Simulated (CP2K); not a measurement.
IrAl: energy against volume and a worked fit

```
Ir Al
1.0
     2.99455    0.00000    0.00000
     0.00000    2.99455    0.00000
     0.00000    0.00000    2.99455
Ir Al
1 1
Direct
  0.50000 0.50000 0.50000
  0.00000 0.00000 0.00000
```

The cell comes from a database or a generator and needn't be the stable form of this composition.

The cell was scaled at fixed shape and fractions and run with CP2K, POTENTIAL_UZH Ir GTH-SCAN-q17, Al GTH-SCAN-q3; TZVP-MOLOPT-SCAN-GTH basis; r2SCAN, k mesh 9 × 9 × 9 on the cell of 2 atoms, fermi-dirac occupations of 0.05 eV, no spin polarisation, no spin-orbit coupling. Energies are those that the program minimises, any entropy of the smearing included. For a metal such a mesh isn't converged to the digits shown.

| V (Å³/atom) | energy over the lowest row (meV/atom) |
| --- | --- |
| 12.6210 | 21.88 |
| 12.8896 | 5.80 |
| 13.1581 | 0.00 |
| 13.4266 | 3.33 |
| 13.6952 | ? |
| 13.9637 | 33.61 |
| 14.2322 | 58.93 |

Task: Fit the third-order Birch-Murnaghan form, give V0, B0 and B′, and predict the energy left open.

Result: With y = (V0/V)^(2/3), E = E0 + (9 V0 B0/16) [(y - 1)³ B′ + (y - 1)² (6 - 4y)]. Least squares through the rows shown give V0 = 13.1898 Å³/atom, E0 = -0.07 meV, B0 = 264.2 GPa (1 eV/Å³ = 160.218 GPa) and B′ = 4.56, with a largest miss of 0.01 meV. At V = 13.6952 the form with these constants gives 14.82 meV; the run gave 14.82 meV an atom.

The minimum lies just above the 13.1581 Å³/atom row, so the supplied cell is slightly expanded relative to equilibrium. The bulk modulus of 264.2 GPa describes a stiff intermetallic, far less compressible than aluminium though softer than elemental iridium. In this CsCl-type arrangement each Ir has Al nearest neighbours, and the stiffness probably comes from hybridisation between Ir 5d and Al s and p states, with bonding states largely filled. The extended 5d shell also resists compression through overlap and Pauli repulsion. These contributions rise steeply at short distances while bonding weakens more gradually on expansion, which explains the asymmetric well and the positive B′.

The omitted point lies inside the fitted range, so its recovery confirms a smooth interpolation rather than predictive power at high pressure. B′ depends more on the curve's asymmetry than V0 does, and is the less securely determined of the two. Uniform scaling tests only the response to volume change, leaving resistance to shear and competition from other structures open.

Timing: the r2SCAN equation of state behind this (2 atoms in its input) took 6.1 min on one thread of Arm Neoverse V2. The host was shared, so the time is rough.
